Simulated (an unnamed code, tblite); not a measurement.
# PNO with GFN2-xTB from a Python script

These are simulated results from tblite 0.8.0, not measurements. The cell began as a database structure and was relaxed with r2SCAN in plane waves (unnamed code). It may be hypothetical. All runs are without spin polarisation.

The symmetry is I2_12_12_1 (No. 24, orthorhombic); a = 4.446 Å, b = 4.772 Å, c = 7.024 Å in the conventional setting, 12.42 Å³ an atom. Around P lie 2 N at 1.56 Å and 2 O at 1.60 Å; around N lie 2 P at 1.56 Å; around O lie 2 P at 1.60 Å.

tblite solves periodic systems at the zone centre alone, so the script builds a cluster of 2×2×2 conventional cells (96 atoms), which folds in a coarse mesh of k points.

The script, run.py:

```python
import json
from ase import Atoms
from ase.build import make_supercell
from ase.units import Bohr, GPa, Hartree
from tblite.interface import Calculator

atoms = Atoms(['P', 'P', 'N', 'N', 'O', 'O'],
              cell=[[-2.22284636, 2.38607124, 3.51221976], [2.22284636, -2.38607124, 3.51221976], [2.22284636, 2.38607124, -3.51221976]],
              scaled_positions=[[0.610939754, 0.860939754, 0.75], [0.889060246, 0.639060246, 0.25], [0.75, 0.894580094, 0.144580094], [0.25, 0.605419906, 0.355419906], [0.875373978, 0.75, 0.625373978], [0.624626022, 0.25, 0.874626022]],
              pbc=True)
cluster = make_supercell(atoms, [[0, 2, 2], [2, 0, 2], [2, 2, 0]])
calc = Calculator('GFN2-xTB', cluster.numbers, cluster.positions / Bohr, lattice=cluster.cell[:] / Bohr, periodic=cluster.pbc)
calc.set('temperature', 0.02 / Hartree)
calc.set('max-iter', 150)
res = calc.singlepoint()
levels = res.get('orbital-energies') * Hartree
nv = round(res.get('orbital-occupations').sum() / 2)
cells = len(cluster) // len(atoms)
out = {'energy_per_cell': res.get('energy') * Hartree / cells, 'homo': levels[nv - 1], 'lumo': levels[nv],
       'stress': (-res.get('virial') * Hartree / cluster.get_volume() / GPa).tolist(), 'charges': res.get('charges')[:len(atoms)].tolist(), 'electrons': 2 * nv / cells}
json.dump(out, open('results.json', 'w'))
for key, value in out.items():
    print(key, value)
```

Command: `python run.py`.

Output:

```
------------------------------------------------------------
  cycle        total energy    energy error   density error
------------------------------------------------------------
      1     -302.7910628135  -3.0555192E+02   4.7321190E-01
      2     -301.5418329870   1.2492298E+00   2.9782091E-01
      3     -296.5805129747   4.9613200E+00   2.4911194E-01
      4     -307.7656392333  -1.1185126E+01   3.5549194E-02
      5     -307.8000017581  -3.4362525E-02   2.3385317E-02
      6     -307.8055510930  -5.5493349E-03   4.7714143E-03
      7     -307.8068720807  -1.3209877E-03   3.2738520E-03
      8     -307.8075850392  -7.1295852E-04   3.0191623E-04
      9     -307.8075816470   3.3922379E-06   2.1276108E-04
     10     -307.8075856969  -4.0499388E-06   7.0567141E-05
     11     -307.8075865413  -8.4441615E-07   5.5922527E-06
------------------------------------------------------------

energy_per_cell -523.4919411628349
homo -11.836278893102374
lumo -6.119138036092261
stress [[7.862739416581809, 2.0303867881795938e-07, -7.808884697535347e-06], [2.0303867945777808e-07, 12.90929729901655, -3.581129998187684e-07], [-7.808884696948564e-06, -3.581129993836722e-07, 6.922285282440238]]
charges [0.5487147874800352, 0.5487225906722846, -0.327594016229668, -0.3275746245962916, -0.22113257177664547, -0.22111773401728652]
electrons 32.0
```

The cycle table is in hartree for the whole cluster, and the lines after it are in eV (the energy for one cell). The printed stress is in GPa and positive in compression, and the pressure is its mean diagonal.

GFN2-xTB gives a gap of 5.72 eV. On the same cell, plane-wave PBE (unnamed code, 8×8×8 k points and the special points) gives a gap of 5.25 eV and r2SCAN a gap of 5.81 eV; on shared hosts these took about 7.8 and 18 core-seconds on the 6-atom cell. Semilocal gaps usually lie below measured ones. xTB was fitted to molecules, so gaps, charges and pressures of solids can be far off, and the gap also depends on the size of the cluster.

The same script was run on cells scaled at fixed shape and fractional coordinates:

```tsv
volume (Å³/atom)	energy (meV/atom)	pressure (GPa, positive in compression)	gap (eV)
10.93	250.4	49.05	6.62
11.67	79.3	25.82	6.20
12.42	0.0	9.23	5.72
13.16	-13.5	-2.81	5.28
13.91	20.7	-11.47	4.80
```

A Birch-Murnaghan fit puts the minimum at 12.97 Å³/atom, 4.4 % above the given cell, with a bulk modulus of 192 GPa at fixed shape.

xTB was fitted mostly to molecules, and a small cluster samples few k points, so gaps, pressures and kinks along a curve can be far from a solid's.
